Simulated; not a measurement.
Computed with an electronic-structure code, DFT PBE, scalar-relativistic, plane waves, PAW. All cells share a 420 eV cutoff and Γ-centred k meshes spaced at most about 0.3 Å⁻¹ (about 0.25 or finer for metals, 2π included). No spin polarisation.

These are static total energies at zero pressure.

Problem. Order these relaxed structures of SbAs by energy, lowest first, with the energy over the lowest of them.
A.

```xyz
8
Lattice="11.7840 0.0000 0.0000 0.0000 4.0462 0.0000 0.0000 0.0000 4.6737" Properties=species:S:1:pos:R:3 pbc="T T T"
Sb    1.5691    1.0115    0.5868
Sb   10.2149    3.0346    4.0868
Sb    4.3229    3.0346    2.9237
Sb    7.4611    1.0115    1.7500
As   10.1171    1.0115    2.2697
As    1.6669    3.0346    2.4039
As    7.5589    3.0346    4.6066
As    4.2251    1.0115    0.0671
```

B.

```xyz
2
Lattice="2.0518 1.1846 3.6750 -2.0518 1.1846 3.6750 0.0000 -2.3692 3.6750" Properties=species:S:1:pos:R:3 pbc="T T T"
Sb    0.0000    0.0000    8.4850
As    0.0000    0.0000    2.5400
```

C.

```xyz
2
Lattice="0.0000 2.9248 2.9248 2.9248 0.0000 2.9248 2.9248 2.9248 0.0000" Properties=species:S:1:pos:R:3 pbc="T T T"
Sb    2.9248    2.9248    2.9248
As    0.0000    0.0000    0.0000
```

D.

```xyz
2
Lattice="3.5805 0.0000 0.0000 0.0000 3.5805 0.0000 0.0000 0.0000 3.5805" Properties=species:S:1:pos:R:3 pbc="T T T"
Sb    0.0000    0.0000    0.0000
As    1.7902    1.7902    1.7902
```

Solution. B (0 meV/atom), A (29 meV/atom), C (65 meV/atom), D (329 meV/atom). Forms: B R3m; A GeS type, Pnma; C rock salt type, Fm-3m; D caesium chloride type, Pm-3m. Counting As atoms around Sb (those within 1.25 times the shortest such distance or 1.15 times the sum of covalent radii; a plus sign parts nearer from farther groups; the shortest distance is added where it is long for a bond): B has Sb 3+3; A has Sb 3; C has Sb 6; D has Sb 8 from 3.1 Å. Origin: A and D, invented; B, reached from a Materials Project cell, among other starts; C, reached from a cell as deposited in COD (its symmetry changed).

The k mesh leaves some 4 meV/atom of noise in the energy of each metallic cell. No dispersion correction is applied, so the spacing and binding between layers, chains or molecules are poorly described (Pnma), and this can change margins and order among such cells. Spin–orbit coupling, which can matter for Sb, is left out. Cells relaxed within their symmetry can be saddle points. Some candidate types were left out of the draw beforehand, so a known form may be missing.
